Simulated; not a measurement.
## LaTl$_{3}$: one input, then a changed one

The cell is COD entry 1538104, as deposited and not checked against the literature; nothing was relaxed.

First run: DFT, PBE, PAW with the program's default frozen-core files, scalar-relativistic.

Command: `dft run input.yaml --threads 1 --pin off --max-ram 4096MiB --backend cpu --events-out ev --progress --plain --runs-dir out` The run took 29 s on 1 thread of Arm Neoverse V1, with other jobs on the host, peak memory 0.51 GiB.

```yaml
crystal:
  lattice:
    - [4.799, 0.0, 0.0]
    - [0.0, 4.799, 0.0]
    - [0.0, 0.0, 4.799]
  atoms:
    - { symbol: La, position: [0.0, 0.0, 0.0] }
    - { symbol: Tl, position: [0.0, 0.5, 0.5] }
    - { symbol: Tl, position: [0.5, 0.0, 0.5] }
    - { symbol: Tl, position: [0.5, 0.5, 0.0] }
kpoints:
  mp_grid: { grid: [8, 8, 8] }
  band_path:
    path:
      - [0.0, 0.0, 0.0]
      - [0.0, 0.5, 0.0]
      - [0.5, 0.5, 0.0]
      - [0.0, 0.0, 0.0]
      - [0.5, 0.5, 0.5]
      - [0.0, 0.5, 0.0]
      - [0.5, 0.5, 0.5]
      - [0.5, 0.5, 0.0]
    npoints: 14
scf:
  occupations: { method: fermi_dirac, width: 0.05 }
hamiltonian:
  xc: pbe
  pseudopotentials: { kind: paw }
output:
  forces: true
  stress: true
  eigenvalues: true
  efg: { contact_densities: true }
  populations: true
  bader: true
  dos: { projected: true, de: 0.2, e_range: [-14, 8] }
  write_density: true
  write_potential: true
  elf: true
  volumetric_format: npy
```

Result: converged; pressure 3.33 GPa; no gap on the k mesh; 6 SCF iterations.

No spin–orbit coupling, which matters for the heavy atoms here.

A second input differs as follows:

```diff
@@ -24,4 +24,5 @@
 scf:
   occupations: { method: fermi_dirac, width: 0.05 }
+  max_iter: 75
 hamiltonian:
   xc: pbe
@@ -33,9 +34,5 @@
   efg: { contact_densities: true }
   populations: true
-  bader: true
-  dos: { projected: true, de: 0.2, e_range: [-14, 8] }
-  write_density: true
-  write_potential: true
-  elf: true
-  volumetric_format: npy
+basis:
+  ENCUT: 60
```

Problem. What is wrong with it, and what does the program do?

Solution. The fault is a keyword of another program. The run refused before any iteration. The log ends:
```
Error: YAML parse error: error: line 37 column 3: unknown field `ENCUT`, expected one of ecutwfc, ecutrho_ratio, smooth_cutoff_half_width, xc_grid, low_memory, fft_grid_basis, precision, gaussian, splines
  --> <input>:37:3
   |
35 |   populations: true
36 | basis:
37 |   ENCUT: 60
   |   ^ unknown field `ENCUT`, expected one of ecutwfc, ecutrho_ratio, smooth_cutoff_half_width, xc_grid, low_memory, fft_grid_basis, precision, gaussian, splines
```
